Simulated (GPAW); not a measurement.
# Sn (I4/mmm) in GPAW: further runs

One crystal, Sn, is run at these levels: PBEsol; tasks: relaxation of cell and atoms.

Program: GPAW 26.7.0. These are calculated values, not measurements. Logs are shortened: lines on timing, memory, paths and dates and some standing lists are left out, and cuts for length are marked. The log counts tension as positive stress, the text compression.

### 1 Starting point

The structure is tetragonal, space group I4/mmm (No. 139). Conventional cell: a = 4.058 Å, b = 4.058 Å, c = 3.322 Å, α = 90.00°, β = 90.00°, γ = 90.00°. Sn (site symmetry 4/mmm) is surrounded by 10 Sn at 3.32 Å.

This isn't the form of Sn at room conditions, which is tetragonal (white tin).

### 2 Relaxation of cell and atoms, PBEsol

run.py

```python
from ase import Atoms
from ase.filters import FrechetCellFilter
from ase.io import write
from ase.optimize import BFGS
from gpaw import GPAW, PW, setup_paths

setup_paths.insert(0, '.')

atoms = Atoms(['Sn'],
              cell=[[-2.029189411, 2.029189411, 1.6607599896],
                    [2.029189411, -2.029189411, 1.6607599896],
                    [2.029189411, 2.029189411, -1.6607599896]],
              scaled_positions=[[0.0, 0.0, 0.0]],
              pbc=True)

calc = GPAW(mode=PW(600),
            xc='PBEsol',
            kpts={'size': (9, 9, 9), 'gamma': True},
            occupations={'name': 'fermi-dirac', 'width': 0.05},
            nbands=14,
            convergence={'density': 1e-05, 'forces': 0.0001},
            maxiter=150,
            txt='gpaw.txt')
atoms.calc = calc
opt = BFGS(FrechetCellFilter(atoms), trajectory='relax.traj', logfile='-')
done = opt.run(fmax=0.02, steps=60)
calc.write('gs.gpw')
write('result.traj', atoms)
print('Converged:', done)
print('Cell:', atoms.cell.cellpar().round(4))
print('Volume:', round(atoms.get_volume(), 4))
print(atoms.get_scaled_positions().round(5))
```

Potentials or basis: PAW data sets generated in the run's folder for this functional, pw.

Run with:

```console
$ gpaw-setup -f PBEsol Sn
$ OMP_NUM_THREADS=1 python run.py
```

gpaw.txt:

```text
__  _  _
 | _ |_)|_||  |
 |__||  | ||/\| - 26.7.0

Input parameters:
  mode=PW(ecut=600.0),
  convergence={'density': 1e-05, 'forces': 0.0001},
  kpts=MonkhorstPack(size=(9, 9, 9), gamma=True),
  maxiter=150,
  nbands=14,
  occupations=Occupations(name='fermi-dirac', width=0.05),
  xc=XC(name='PBEsol')

Diagonalizing LCAO Hamiltonian
Converting LCAO to pw mode

       Sn

Atoms  # Å, Bohr magnetons
|   | symbol |        x |        y |        z |    initial magnetic moments |
|---|--------|----------|----------|----------|-----------------------------|
| 0 |     Sn | 0.000000 | 0.000000 | 0.000000 | ( 0.0000,  0.0000,  0.0000) |

Unit cell  # Å
| periodic |         x |         y |         z |  lengths |     angles |
|----------|-----------|-----------|-----------|----------|------------|
|      yes | -2.029189 |  2.029189 |  1.660760 | 3.315621 | 104.530205 |
|      yes |  2.029189 | -2.029189 |  1.660760 | 3.315621 | 104.530205 |
|      yes |  2.029189 |  2.029189 | -1.660760 | 3.315621 | 119.882259 |
[... 131 lines left out ...]
SCF iterations
|iter     | |      energy | eigst |  dens |force |
|---------|-|-------------|-------|-------|------|
|iter:   1| |   -4.453826 | -0.15 |       |      |
|iter:   2| |   -4.452769 | -2.68 | -1.75 |      |
|iter:   3| |   -4.439576 | -2.90 | -1.78 |      |
|iter:   4| |   -4.439529 | -3.87 | -2.34 |      |
|iter:   5| |   -4.439592c| -5.07 | -2.97 |      |
|iter:   6| |   -4.439598c| -6.34 | -3.82 |      |
|iter:   7| |   -4.439598c| -7.51c| -4.53 |      |
|iter:   8| |   -4.439598c| -8.04c| -5.15c|      |
|iter:   9| |   -4.439598c| -8.58c| -5.97c|-22.15c|

Converged in 9 steps
Energy contributions relative to reference atoms: (reference = -167935.903346)
[... 34 lines left out ...]
No gap
No difference between direct/indirect transitions

Stress tensor  # eV/Ang^3
|        x |        y |        z |
|----------|----------|----------|
| 0.017234 | 0.000000 | 0.000000 |
| 0.000000 | 0.017234 | 0.000000 |
| 0.000000 | 0.000000 | 0.001488 |

Forces  # eV/Ang
|       x |       y |       z |
|---------|---------|---------|
| 0.00000 | 0.00000 | 0.00000 |  # Sn   0

Interpolating wave functions to new cell

       Sn
[... 143 lines left out ...]
SCF iterations
|iter     | |      energy | eigst |  dens |force |
|---------|-|-------------|-------|-------|------|
|iter:   1| |   -4.449756 | -1.43 |       |      |
|iter:   2| |   -4.449037 | -3.81 | -2.19 |      |
|iter:   3| |   -4.445022c| -3.88 | -2.23 |      |
|iter:   4| |   -4.445003c| -4.66 | -2.89 |      |
|iter:   5| |   -4.445035c| -5.06 | -3.34 |      |
|iter:   6| |   -4.445035c| -6.91 | -4.22 |      |
|iter:   7| |   -4.445035c| -7.76c| -4.95 |      |
|iter:   8| |   -4.445035c| -7.97c| -5.44c|      |
|iter:   9| |   -4.445035c| -8.37c| -6.18c|-23.45c|

Converged in 9 steps
Energy contributions relative to reference atoms: (reference = -167935.903346)
[... 34 lines left out ...]
No gap
No difference between direct/indirect transitions

Stress tensor  # eV/Ang^3
|        x |        y |         z |
|----------|----------|-----------|
| 0.012872 | 0.000000 |  0.000000 |
| 0.000000 | 0.012872 |  0.000000 |
| 0.000000 | 0.000000 | -0.001658 |

Forces  # eV/Ang
|       x |        y |       z |
|---------|----------|---------|
| 0.00000 | -0.00000 | 0.00000 |  # Sn   0

Interpolating wave functions to new cell

       Sn
[... 143 lines left out ...]
SCF iterations
|iter     | |      energy | eigst |  dens |force |
|---------|-|-------------|-------|-------|------|
|iter:   1| |   -4.487470 | -0.45 |       |      |
|iter:   2| |   -4.482383 | -2.88 | -1.74 |      |
|iter:   3| |   -4.452503 | -2.99 | -1.77 |      |
|iter:   4| |   -4.452243 | -3.66 | -2.42 |      |
|iter:   5| |   -4.452448c| -4.20 | -2.90 |      |
|iter:   6| |   -4.452457c| -5.66 | -3.69 |      |
|iter:   7| |   -4.452457c| -7.40c| -4.65 |      |
|iter:   8| |   -4.452457c| -7.58c| -5.03c|      |
|iter:   9| |   -4.452457c| -8.33c| -5.76c|-23.50c|

Converged in 9 steps
Energy contributions relative to reference atoms: (reference = -167935.903346)
[... 34 lines left out ...]
No gap
No difference between direct/indirect transitions

Stress tensor  # eV/Ang^3
|         x |        y |         z |
|-----------|----------|-----------|
|  0.000843 | 0.000000 | -0.000000 |
|  0.000000 | 0.000843 |  0.000000 |
| -0.000000 | 0.000000 | -0.011316 |

Forces  # eV/Ang
|       x |       y |       z |
|---------|---------|---------|
| 0.00000 | 0.00000 | 0.00000 |  # Sn   0

Interpolating wave functions to new cell

       Sn
[... 191 lines left out ...]
No gap
No difference between direct/indirect transitions

Stress tensor  # eV/Ang^3
|         x |         y |         z |
|-----------|-----------|-----------|
| -0.000466 | -0.000000 | -0.000000 |
| -0.000000 | -0.000466 |  0.000000 |
| -0.000000 |  0.000000 | -0.011550 |

Forces  # eV/Ang
|       x |       y |       z |
|---------|---------|---------|
| 0.00000 | 0.00000 | 0.00000 |  # Sn   0

Interpolating wave functions to new cell

       Sn
[... 143 lines left out ...]
SCF iterations
|iter     | |      energy | eigst |  dens |force |
|---------|-|-------------|-------|-------|------|
|iter:   1| |   -4.492588 | +0.15 |       |      |
|iter:   2| |   -4.490601 | -2.37 | -1.62 |      |
|iter:   3| |   -4.458232 | -2.90 | -1.65 |      |
|iter:   4| |   -4.457459 | -3.99 | -2.35 |      |
|iter:   5| |   -4.457500c| -5.68 | -3.10 |      |
|iter:   6| |   -4.457505c| -6.42 | -3.60 |      |
|iter:   7| |   -4.457505c| -7.59c| -4.78 |      |
|iter:   8| |   -4.457505c| -8.15c| -5.27c|      |
|iter:   9| |   -4.457505c| -8.53c| -6.52c|-24.15c|

Converged in 9 steps
Energy contributions relative to reference atoms: (reference = -167935.903346)
[... 34 lines left out ...]
No gap
No difference between direct/indirect transitions

Stress tensor  # eV/Ang^3
|         x |         y |         z |
|-----------|-----------|-----------|
| -0.004626 |  0.000000 |  0.000000 |
|  0.000000 | -0.004626 |  0.000000 |
|  0.000000 |  0.000000 | -0.001289 |

Forces  # eV/Ang
|       x |       y |       z |
|---------|---------|---------|
| 0.00000 | 0.00000 | 0.00000 |  # Sn   0

Interpolating wave functions to new cell

       Sn
[... 191 lines left out ...]
No gap
No difference between direct/indirect transitions

Stress tensor  # eV/Ang^3
|         x |         y |         z |
|-----------|-----------|-----------|
| -0.001530 | -0.000000 | -0.000000 |
| -0.000000 | -0.001530 |  0.000000 |
| -0.000000 |  0.000000 | -0.000153 |

Forces  # eV/Ang
|       x |       y |       z |
|---------|---------|---------|
| 0.00000 | 0.00000 | 0.00000 |  # Sn   0

Interpolating wave functions to new cell

       Sn
[... 191 lines left out ...]
No gap
No difference between direct/indirect transitions

Stress tensor  # eV/Ang^3
|         x |         y |        z |
|-----------|-----------|----------|
| -0.000062 |  0.000000 | 0.000000 |
|  0.000000 | -0.000062 | 0.000000 |
|  0.000000 |  0.000000 | 0.000688 |

Forces  # eV/Ang
|        x |        y |       z |
|----------|----------|---------|
| -0.00000 | -0.00000 | 0.00000 |  # Sn   0

# Writing to gs.gpw (mode='')
```

stdout:

```text
Step          Energy          fmax
BFGS:    0       -4.441744        0.471418
BFGS:    1       -4.447206        0.347184
BFGS:    2       -4.454666        0.294219
BFGS:    3       -4.456132        0.299225
BFGS:    4       -4.458687        0.119053
BFGS:    5       -4.459800        0.039701
BFGS:    6       -4.460104        0.017936
Converged: True
Cell: [  3.247    3.247    3.247  106.1705 106.1705 116.2959]
Volume: 26.0681
[[0. 0. 0.]]
```

It took 71 s on 1 thread of Arm Neoverse V2, shared host; peak memory 0.23 GiB.

What came out:

- Free energy: -4.4601 eV
- Relaxed volume: 26.07 Å³/atom
- Relaxed cell: a = 3.247 Å, b = 3.247 Å, c = 3.247 Å, α = 106.17°, β = 106.17°, γ = 116.30°
- Space group after relaxing (to 0.05 Å): I4/mmm (No. 139)
- Energy gained by relaxing: 18.8 meV/atom
- Ionic steps: 7
- Pressure after relaxing: 0.0 GPa
- Band gap on the k mesh: none (metal or under the smearing width)

Step by step:
```
step  energy change (eV)  largest force (eV/Å)  pressure (GPa)  volume (Å³)
   1              0.0000                0.0000           -1.92        27.35
   2             -0.0054                0.0000           -1.29        26.97
   3             -0.0129                0.0000            0.51        26.00
   4             -0.0145                0.0000            0.67        25.91
   5             -0.0179                0.0000            0.56        25.74
   6             -0.0185                0.0000            0.17        25.95
   7             -0.0188                0.0000           -0.03        26.07
```

Final structure:
```cif
data_structure
_symmetry_space_group_name_H-M 'P 1'
_symmetry_Int_Tables_number 1
_cell_length_a 3.2470
_cell_length_b 3.2470
_cell_length_c 3.2470
_cell_angle_alpha 106.171
_cell_angle_beta 106.171
_cell_angle_gamma 116.296
_cell_volume 26.07
loop_
_atom_site_label
_atom_site_type_symbol
_atom_site_fract_x
_atom_site_fract_y
_atom_site_fract_z
_atom_site_occupancy
Sn1 Sn 0.00000 0.00000 0.00000 1
```

Levels at points of the mesh, in eV from the Fermi level:
| k point | band 4 | band 5 | band 6 | band 7 | band 8 | band 9 | band 10 |
| --- | --- | --- | --- | --- | --- | --- | --- |
| (0.00, 0.00, 0.00) | -21.39 | -21.31 | -11.41 | 7.65 | 7.65 | 9.14 | 11.33 |

Caveat: the real-space grid changes only in steps as the cell moves.

### 3 Relaxation of cell and atoms, PBEsol, target pressure 2 GPa, at which the enthalpy is minimised

run.py: that of step 2 with these lines changed.

```diff
@@ -4,2 +4,3 @@
 from ase.optimize import BFGS
+from ase.units import GPa
 from gpaw import GPAW, PW, setup_paths
@@ -24,3 +25,3 @@
 atoms.calc = calc
-opt = BFGS(FrechetCellFilter(atoms), trajectory='relax.traj', logfile='-')
+opt = BFGS(FrechetCellFilter(atoms, scalar_pressure=2 * GPa), trajectory='relax.traj', logfile='-')
 done = opt.run(fmax=0.02, steps=60)
```

Potentials or basis: PAW data sets generated in the run's folder for this functional, pw.

Run with:

```console
$ gpaw-setup -f PBEsol Sn
$ OMP_NUM_THREADS=1 python run.py
```

Run time: 62 s. Hardware: 1 thread of Arm Neoverse V2, shared host; peak memory 0.24 GiB.

Results (log left out):

| Quantity | Value |
| --- | --- |
| Free energy | -4.4548 eV |
| Relaxed volume | 25.21 Å³/atom |
| Relaxed cell | a = 3.210 Å, b = 3.210 Å, c = 3.210 Å, α = 106.35°, β = 106.35°, γ = 115.91° |
| Space group after relaxing (to 0.05 Å) | I4/mmm (No. 139) |
| Energy change on relaxing (the enthalpy is what falls) | -13.5 meV/atom |
| Ionic steps | 6 |
| Pressure after relaxing | 2.0 GPa |
| Band gap on the k mesh | none (metal or under the smearing width) |

The path:
```tsv
step	energy change (eV)	largest force (eV/Å)	pressure (GPa)	volume (Å³)
1	0.0000	0.0000	-1.92	27.35
2	-0.0075	0.0000	-0.52	26.58
3	-0.0039	0.0000	2.63	25.17
4	-0.0060	0.0000	2.51	25.20
5	-0.0144	0.0000	1.87	25.28
6	-0.0135	0.0000	2.01	25.21
```

Final structure:
```cif
data_structure
_symmetry_space_group_name_H-M 'P 1'
_symmetry_Int_Tables_number 1
_cell_length_a 3.2098
_cell_length_b 3.2098
_cell_length_c 3.2098
_cell_angle_alpha 106.352
_cell_angle_beta 106.352
_cell_angle_gamma 115.908
_cell_volume 25.21
loop_
_atom_site_label
_atom_site_type_symbol
_atom_site_fract_x
_atom_site_fract_y
_atom_site_fract_z
_atom_site_occupancy
Sn1 Sn 0.00000 0.00000 0.00000 1
```

Levels at points of the mesh, in eV from the Fermi level:
| k point | band 3 | band 4 | band 5 | band 6 | band 7 | band 8 | band 9 | band 10 |
| --- | --- | --- | --- | --- | --- | --- | --- | --- |
| (0.00, 0.00, 0.00) | -21.49 | -21.40 | -21.32 | -11.67 | 7.98 | 7.98 | 9.44 | 11.63 |

Caveat: the real-space grid changes only in steps as the cell moves.

### 4 Relaxation of cell and atoms, PBEsol, target pressure 5 GPa, at which the enthalpy is minimised

run.py: that of step 3 with these lines changed.

```diff
@@ -25,3 +25,3 @@
 atoms.calc = calc
-opt = BFGS(FrechetCellFilter(atoms, scalar_pressure=2 * GPa), trajectory='relax.traj', logfile='-')
+opt = BFGS(FrechetCellFilter(atoms, scalar_pressure=5 * GPa), trajectory='relax.traj', logfile='-')
 done = opt.run(fmax=0.02, steps=60)
```

Run with:

```console
$ gpaw-setup -f PBEsol Sn
$ OMP_NUM_THREADS=1 python run.py
```

Run time: 1.7 min. Hardware: 1 thread of Arm Neoverse V2, shared host; peak memory 0.25 GiB.

The run converged. Its results:

```
Free energy                                            : -4.4321 eV
Relaxed volume                                         : 24.15 Å³/atom
Relaxed cell                                           : a = 3.161 Å, b = 3.161 Å, c = 3.161 Å, α = 106.81°, β = 106.81°, γ = 114.93°
Space group after relaxing (to 0.05 Å)                 : I4/mmm (No. 139)
Energy change on relaxing (the enthalpy is what falls) : +8.6 meV/atom
Ionic steps                                            : 9
Pressure after relaxing                                : 5.0 GPa
Band gap on the k mesh                                 : none (metal or under the smearing width)
```

The path:
| step | energy change (eV) | largest force (eV/Å) | pressure (GPa) | volume (Å³) |
| --- | --- | --- | --- | --- |
| 1 | 0.0000 | 0.0000 | -1.92 | 27.35 |
| 2 | -0.0070 | 0.0000 | 0.73 | 26.00 |
| 3 | 0.0258 | 0.0000 | 5.97 | 24.07 |
| 4 | 0.0178 | 0.0000 | 5.37 | 24.25 |
| 5 | 0.0020 | 0.0000 | 4.31 | 24.53 |
| 6 | 0.0006 | 0.0000 | 3.24 | 24.72 |
| 7 | 0.0011 | 0.0000 | 4.18 | 24.42 |
| 8 | 0.0052 | 0.0000 | 4.66 | 24.27 |
| 9 | 0.0086 | 0.0000 | 5.05 | 24.15 |

Final structure:
```xyz
1
Lattice="-1.8845 1.8845 1.7000 1.8845 -1.8845 1.7000 1.8845 1.8845 -1.7000" Properties=species:S:1:pos:R:3 pbc="T T T"
Sn    0.0000    0.0000    0.0000
```

Levels at points of the mesh, in eV from the Fermi level:
| k point | band 5 | band 6 | band 7 | band 8 | band 9 | band 10 |
| --- | --- | --- | --- | --- | --- | --- |
| (0.00, 0.00, 0.00) | -21.32 | -12.00 | 8.52 | 8.52 | 9.79 | 12.19 |

Caveat: the real-space grid changes only in steps as the cell moves.

### 5 Summary

```tsv
cell	target pressure	gap on the mesh (eV)	pressure (GPa)
relaxed	-	none	0.0
relaxed to 2 GPa	2 GPa	none	2.0
relaxed to 5 GPa	5 GPa	none	5.0
```

Alike in all rows: task relaxation of cell and atoms; level PBEsol; potentials or basis PAW data sets generated in the run's folder for this functional, pw; no spin polarisation; k mesh 9 × 9 × 9; cutoff (eV) 600; smearing fermi-dirac 0.05 eV.

Caveats: the real-space grid changes only in steps as the cell moves.

Total energies depend on the potentials used, so only differences within one code and one set of settings carry meaning.
